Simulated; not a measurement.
PbO (Litharge):

```
CELL_PARAMETERS angstrom
3.99000 0.00000 0.00000
0.00000 3.99000 0.00000
0.00000 0.00000 5.01000
ATOMIC_POSITIONS crystal
Pb 0.50000 0.00000 0.76000
Pb 0.00000 0.50000 0.24000
O 0.50000 0.50000 0.00000
O 0.00000 0.00000 0.00000
```

Base run:

- Program: an electronic-structure code
- Functional: r2SCAN0 form with a typed share of exact exchange
- Potentials or basis: built-in PAW
- Cutoff: 500 eV (not typed: the program's choice for these potentials)
- k mesh: 4 × 4 × 3
- Occupations: fermi-dirac, width 0.05 eV
- Spin: no spin polarisation

Its results: band gap on the k mesh 1.46 eV, indirect (least direct gap 2.53 eV); pressure -0.3 GPa; largest force 0.396 eV/Å.

Q: After a change of settings the same cell gave: band gap on the k mesh 1.95 eV, indirect (least direct gap 3.19 eV); pressure -1.3 GPa; largest force 0.586 eV/Å. Which change was it?
A. share of exact exchange from 0 to 0.5
B. share of exact exchange from 0 to 0.1
C. functional from r2SCAN0 form with a typed share of exact exchange to r2SCAN0; share of exact exchange from 0 to 0.25
D. share of exact exchange from 0 to 0.15

A: B.

Caveats: odd divisions of the mesh miss points on the zone boundary, where band edges often lie, so the gap on the mesh can be too wide; spin-orbit coupling is left out, which as a rule narrows the gap of such compounds by several tenths of an eV; the PAW data sets come from PBE, with cores solved anew for the run's functional, which leaves a small shift of forces and pressure; the thresholds are loose for stress (some runs).

Cost: 6 timed runs behind this (inputs of 4 atoms) needed 4.5 to 69 s of wall time each (median 55 s), on 2 threads of AMD EPYC 7R43 (Zen 3). Among them: r2SCAN0 single point, 53 s. Launch command: `dft run input.yaml --threads 2 --pin off --max-ram 5632MiB --backend cpu --events-out ev --progress --plain --runs-dir out`. The hosts were shared with other jobs. The program was a development build.
